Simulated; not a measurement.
Input file:

```yaml
crystal:
  lattice:
    - [3.8810974612, 0.0, 0.0]
    - [-1.9405487306, 3.3611289959, 0.0]
    - [0.0, 0.0, 25.3957250662]
  atoms:
    - { symbol: P, position: [0.3333333333, 0.6666666667, 0.2953252951] }
    - { symbol: Ga, position: [0.6666666667, 0.3333333333, 0.3270230301] }
    - { symbol: P, position: [0.6666666667, 0.3333333333, 0.4212091867] }
    - { symbol: Ga, position: [0.3333333333, 0.6666666667, 0.4529069217] }
    - { symbol: P, position: [0.3333333333, 0.6666666667, 0.5470930783] }
    - { symbol: Ga, position: [0.6666666667, 0.3333333333, 0.5787908133] }
    - { symbol: P, position: [0.6666666667, 0.3333333333, 0.6729769699] }
    - { symbol: Ga, position: [0.3333333333, 0.6666666667, 0.7046747049] }
basis:
  ecutwfc: 360
kpoints:
  mp_grid: { grid: [9, 9, 1] }
hamiltonian:
  xc: pbe
scf:
  occupations: { method: gaussian, width: 0.05 }
output:
  forces: true
  stress: true
  eigenvalues: true
efield:
  axis: 3
  dipole_correction: true
  ramp_width: 0.04
```

Command:
```bash
dft run input.yaml --threads 1 --pin off --max-ram 2560MiB --backend cpu --events-out ev --progress --plain --runs-dir out
```

Theory: DFT PBE, scalar-relativistic, plane waves, PAW.

From the run's log, abridged (final results; tables in files aren't shown):

```
SCF 1 converged in 11 iterations: F = -18155.737919 eV  dr2 = 4.53e-8
SCF converged after 11 iterations
Free energy (F): -18155.737919 eV
Harris-Foulkes:  -18155.737919 eV  (|F-HF|=1.62e-8)
Internal energy: -18155.732227 eV  (E = F + TS)
E sigma→0 (E₀):  -18155.735073 eV
Entropy (-TS):   -0.005692 eV (-0.711 meV/atom)
Fermi energy:    1.048950 eV
Dipole field:    D = 0.100128 V/Å  (p = 0.183314 e·Å, saw-weighted, corrected)
Work function:   Φ+ = 3.6289 eV   Φ− = 6.1717 eV
Levels:          The Fermi level and band energies are counted from a zero that moves with the ramp; work functions are not
--- Per-component energies (eV) ---
  E_band       = -673.717612
  E_kinetic    = 738.052077
  E_local      = -47965.251976  (includes V_loc(G=0)·N_el)
  E_nonlocal   = 1833.687494
  E_hartree    = 23432.368474
  E_xc         = -519.148565
  E_vxc        = -470.561024  (∫ρ·V_xc dr)
  E_paw        = -10231.542448  (= ΣΔE_a)
  E_vpaw       = -1673.089343  (= ΣTr[D̂ρ^β])
  E_aug_tail   = 0.004636  (compensation charges beyond the density's cutoff)
  E_efield     = 0.009177  (sawtooth field / dipole correction)
  E_vefield    = -1.271274  (∫n·V_field dr)
  E_ewald      = 14556.088903
  E_smearing   = -0.005692  (= −TS)
--- Forces (eV/Å), atoms counted from 1 ---
  atom   1  P      0.00000000     0.00000000     0.08606228
  atom   2  Ga     0.00000000     0.00000000    -0.47687271
  atom   3  P      0.00000000     0.00000000     0.53340711
  atom   4  Ga     0.00000000     0.00000000    -0.34652053
  atom   5  P      0.00000000     0.00000000     0.35283968
  atom   6  Ga     0.00000000     0.00000000    -0.52266562
  atom   7  P      0.00000000     0.00000000     0.77433473
  atom   8  Ga     0.00000000     0.00000000    -0.40059892
--- Stress (GPa, compression-positive) ---
       -0.359406       0.000000       0.000000
        0.000000      -0.359406       0.000000
        0.000000       0.000000       0.818123
  P = ⅓ Tr σ = 0.0331 GPa (0.331 kbar)
--- Band table (eV; the first three rows and the last of 12) ---
  k-point 0: bands = ["-14.2565", "-14.2016", "-14.2016", "-14.1323", "-14.1323", "-14.0940", "-14.0071", "-14.0071", "-13.9427", "-13.9427", "-13.6052", "-13.5281", "-13.5281", "-13.4599", "-13.4599", "-12.9689", "-12.8854", "-12.8854", "-12.8167", "-12.8167", "-11.6030", "-10.9112", "-10.2234", "-9.2007", "-5.3089", "-3.7170", "-1.8256", "-0.5306", "-0.5306", "0.0158", "0.0158", "0.4457", "0.5517", "0.5517", "1.4507", "1.4507", "1.5800", "2.0329", "2.7410", "3.3682", "3.7309", "4.4521", "4.4521", "4.6727"]
  k-point 1: bands = ["-14.2578", "-14.2049", "-14.2003", "-14.1337", "-14.1290", "-14.0898", "-14.0134", "-14.0043", "-13.9445", "-13.9409", "-13.6023", "-13.5337", "-13.5248", "-13.4618", "-13.4586", "-12.9653", "-12.8906", "-12.8823", "-12.8184", "-12.8152", "-11.4695", "-10.7826", "-10.0998", "-9.0758", "-5.2556", "-3.7174", "-2.0043", "-1.4120", "-0.7945", "-0.7601", "-0.5511", "-0.1975", "0.3490", "0.4235", "0.9262", "1.2428", "1.5304", "2.7671", "3.4081", "3.9194", "4.1976", "4.4524", "4.7991", "4.8849"]
  k-point 2: bands = ["-14.2670", "-14.2063", "-14.1978", "-14.1369", "-14.1196", "-14.0834", "-14.0256", "-13.9983", "-13.9488", "-13.9351", "-13.5989", "-13.5436", "-13.5173", "-13.4664", "-13.4543", "-12.9588", "-12.9011", "-12.8752", "-12.8228", "-12.8106", "-11.0848", "-10.4139", "-9.7482", "-8.7175", "-5.2190", "-3.9951", "-2.9763", "-2.5695", "-1.9626", "-1.5568", "-1.2318", "-0.6477", "-0.5356", "-0.0860", "0.8001", "1.0324", "1.2418", "2.8147", "3.3959", "3.9029", "4.4361", "4.9443", "5.1881", "5.4739"]
  k-point 11: bands = ["-14.2918", "-14.2014", "-14.1921", "-14.1331", "-14.1101", "-14.0845", "-14.0308", "-13.9966", "-13.9450", "-13.9312", "-13.6036", "-13.5449", "-13.5128", "-13.4632", "-13.4534", "-12.9512", "-12.9100", "-12.8713", "-12.8196", "-12.8087", "-9.4445", "-9.0892", "-8.6051", "-7.4555", "-5.9645", "-5.7438", "-5.2271", "-4.5628", "-3.7423", "-3.0902", "-2.4650", "-2.0580", "-1.6601", "-1.5673", "-0.8548", "0.8966", "1.2919", "3.4803", "3.7738", "4.6661", "4.8851", "5.4983", "6.3856", "6.4240"]
```

The calculation finished and met its thresholds.

It took 25 s on 1 thread of AMD EPYC (Zen 3), on a shared host, peak memory 0.47 GiB.